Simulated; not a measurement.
**How much do the gradients of Ge2Pt depend on the method?**

Cell: an entry of the Crystallography Open Database (COD) whose atoms were relaxed with PBE, the cell held.

Space group Pnnm (No. 58); a = 5.7790, b = 6.1970, c = 2.9140 Å.

```csv
site,Wyckoff,site symmetry,x,y,z
Ge,4g,..m,0.1657,0.6281,0.0000
Pt,2a,..2/m,0.0000,0.0000,0.0000
```

One atom of each set is listed.

First run. The numbers come from a DFT calculation (PBE, plane waves and PAW, scalar-relativistic, 420 eV cutoff, Γ-centred 8×8×16 k-points, Fermi–Dirac smearing 0.05 eV).

```csv
site,V_zz (10²¹ V/m²),η
Ge,9.64,0.61
Pt,15.15,0.42
```

Second run. The same atoms and settings, except that the functional is PBEsol.

Q: What does the second run give?

A: 

| site | V_zz | η | change of V_zz |
| --- | --- | --- | --- |
| Ge | 9.55 | 0.63 | -0.09 |
| Pt | 15.06 | 0.43 | -0.09 |

The largest change of V_zz is on Pt, from 15.15 to 15.06. In per cent, |V_zz| changes by -1 on Ge, -1 on Pt (all sites that start above 2).

The run finds no gap above 0.1 eV (a metal, or nearly one), so the gradients can move by 10 % or more with the k-mesh. Spin–orbit coupling is left out, which by the program's warning shifts gradients at and beside heavy atoms such as Pt by some per cent, and by up to a factor of two.
For the first run: At this cell the PBE pressure is 6 GPa, so with PBE the cell would grow if it were relaxed.

Time and hardware: of two timed runs behind this (inputs of 6 atoms), the shorter took 24 s of wall time and the longer 58 s, on one thread of AMD EPYC 9R45 (Zen 5). Launch command: `dft run input.yaml --threads 1 --pin off --max-ram 3072MiB --backend cpu --events-out ev --progress --plain --runs-dir out`. The hosts were shared, so the times are rough. The program was a development build.
